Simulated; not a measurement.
**ZrB: moving B off its site**

ZrB, Fm-3m, a = 4.650 Å (as given, not relaxed at this level: 29.4 GPa). The structure is a COD entry; whether it is the stable form wasn't checked. The program: PBEsol, PAW, 420 eV, Γ-centred 18×18×18 mesh on 2 atoms, Gaussian smearing 0.15 eV; no spin polarisation.

```yaml
crystal:
  lattice:
    - [0.00000, 2.32500, 2.32500]
    - [2.32500, 0.00000, 2.32500]
    - [2.32500, 2.32500, 0.00000]
  atoms:
    - { symbol: Zr, position: [0.00000, 0.00000, 0.00000] }
    - { symbol: B, position: [0.50000, 0.50000, 0.50000] }
```

Atom 2 (B) moves by x along the unit vector (0.577, 0.577, 0.577), with its periodic images; all else is held. y is the free energy of the cell over the start, F the force along the path summed over the moved atoms. Symmetry makes y even in x.

| x (Å) | y (meV) | F (eV/Å) |
| --- | --- | --- |
| -0.5000 | 1280.3 | 4.76 |
| -0.2500 | ? | ? |
| 0.0000 | 0.0 | 0.00 |
| 0.0625 | 19.9 | -0.64 |
| 0.1250 | 79.7 | -1.28 |
| 0.1875 | 180.6 | -1.95 |
| 0.3125 | 508.6 | -3.29 |
| 0.3750 | 733.3 | -3.90 |
| 0.4375 | 993.2 | -4.40 |

Task: Fit y = c2 x² + c4 x⁴ to the energies of the other rows, give the force constant, and predict energy and force of the missing row.

Result: Least squares on the rows shown. y = 5289.7 x² − 633.50 x⁴. The force constant is 2 c2 = 10.6 eV/Å², for the cell as given, at 29.4 GPa (for all images moving together, not for a lone atom). With two atoms in a cubic cell this is the optical mode at Γ (in a metal it hangs on mesh and smearing): ω = 521.5 √(2 c2/μ) = 546 cm⁻¹ for μ = 9.66 u. The force −dy/dx at the missing row is 2.61 eV/Å (computed 2.62). At x = -0.2500 the fit asked for gives 328.1 meV. The run gave 323.7 meV, so the fit is 4.4 meV too high, within twice the rms miss on the fitted rows (2.9 meV).

Cost: 9 of the runs behind this (PBEsol single point; inputs of 2 atoms) took 4 to 17 s of wall time each (median 12 s), on one thread of Arm Neoverse V2. Launch command: `dft run input.yaml --threads 1 --pin off --max-ram 2560MiB --backend cpu --events-out ev --progress --plain --runs-dir out`. The hosts were shared, and the program was a development build.
